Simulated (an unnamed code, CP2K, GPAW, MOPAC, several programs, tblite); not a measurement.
What each method gives for BiPbO2Br (I4mm)

BiPbO2Br (I4mm) from a database structure, relaxed with r2SCAN+rVV10 in the unnamed code, was computed with several methods. The symmetry is I4mm (No. 107, tetragonal); conventional cell a = 3.956 Å, c = 12.898 Å, 20.19 Å³ an atom. Bi is surrounded by 4 O at 2.26 Å and 4 Br at 3.40 Å; Pb is surrounded by 4 O at 2.39 Å and 4 Br at 3.48 Å; Br is surrounded by 4 Bi at 3.40 Å and 4 Pb at 3.48 Å; O is surrounded by 2 Bi at 2.26 Å and 2 Pb at 2.39 Å. No spin polarisation and no zero-point or thermal motion.

```
Bi Pb Br O
1.0
    -1.97821    1.97821    6.44875
     1.97821   -1.97821    6.44875
     1.97821    1.97821   -6.44875
Bi Pb Br O
1 1 1 2
Direct
  0.34147 0.34147 0.00000
  0.65275 0.65275 0.00000
  0.99188 0.99188 0.00000
  0.75695 0.25695 0.50000
  0.25695 0.75695 0.50000
```

Gaps and times are for a single point on this cell; volume and bulk modulus come from each method's own relaxation or energy curve at fixed shape, which is too stiff where a cell has free coordinates or axes. Times are rough, from shared hosts (Arm Neoverse V2), and each method has its own mesh and cell size. A double dagger marks a value from a curve with shape and coordinates held. The energy curve of GFN1-xTB (tblite) is jagged, so its SCF state, and with it the gap, is in doubt. A star marks a curve whose lowest point is an end point. PM6 (MOPAC), PM7 (MOPAC), GFN1-xTB (tblite), GFN2-xTB (tblite) treat a cluster of cells at its zone centre, which samples few k points: where these miss a band edge, the gap comes out too large for that reason alone. Gaps from k meshes are read at a limited set of points (mesh, symmetry points, PBE's band edges), so each method's own least gap may be somewhat smaller. xTB and the PM methods were fitted mostly to molecules, and can miss a solid's gap by electronvolts. Minimal bases can be far off for gaps. Curves at held shape can't give the bulk modulus of a layered or molecular crystal, so none is listed. GLLB-SC's gap includes the derivative discontinuity. d marks a direct gap, i an indirect one (no mark: not told apart), a dash a value that wasn't computed or didn't pass its checks.

```
                          method              kind  gap (eV)  own volume (Å³/atom)  bulk modulus (GPa)  atoms computed  processor time
               GFN1-xTB (tblite)     tight binding      1.63                     –                   –              90               –
light PBE (260 eV, its own mesh)  light plane-wave    1.75 i                     –                   –               5           3.2 s
               GFN2-xTB (tblite)     tight binding      2.79                20.09‡                   –              90               –
                     PM7 (MOPAC)    semi-empirical      4.67               17.98*‡                   –              90               –
                     PM6 (MOPAC)    semi-empirical      4.53                     –                   –              90               –
                  PBE/SZV (CP2K)       small basis    1.31 i                     –                   –               5               –
                             PBE         semilocal    1.77 i                     –                   –               5            39 s
                 PBE/DZVP (CP2K)       small basis    1.72 i                21.61‡                   –               5               –
                          r2SCAN         semilocal    2.17 i                     –                   –               5            75 s
                  GLLB-SC (GPAW)   model potential      3.26                     –                   –               5               –
```

Against r2SCAN (2.17 eV) the nearest gap at the points sampled is that of PBE (-0.40 eV) and the farthest that of PM7 (MOPAC) (+2.50 eV). r2SCAN is only a yardstick of convenience: semilocal gaps usually lie below measured ones, which GLLB-SC and hybrids aim to mend.

Spin-orbit coupling is left out; in compounds of Pb, Bi, Tl or Hg it can lower a gap by up to about 1 eV, split its edges or invert the bands.
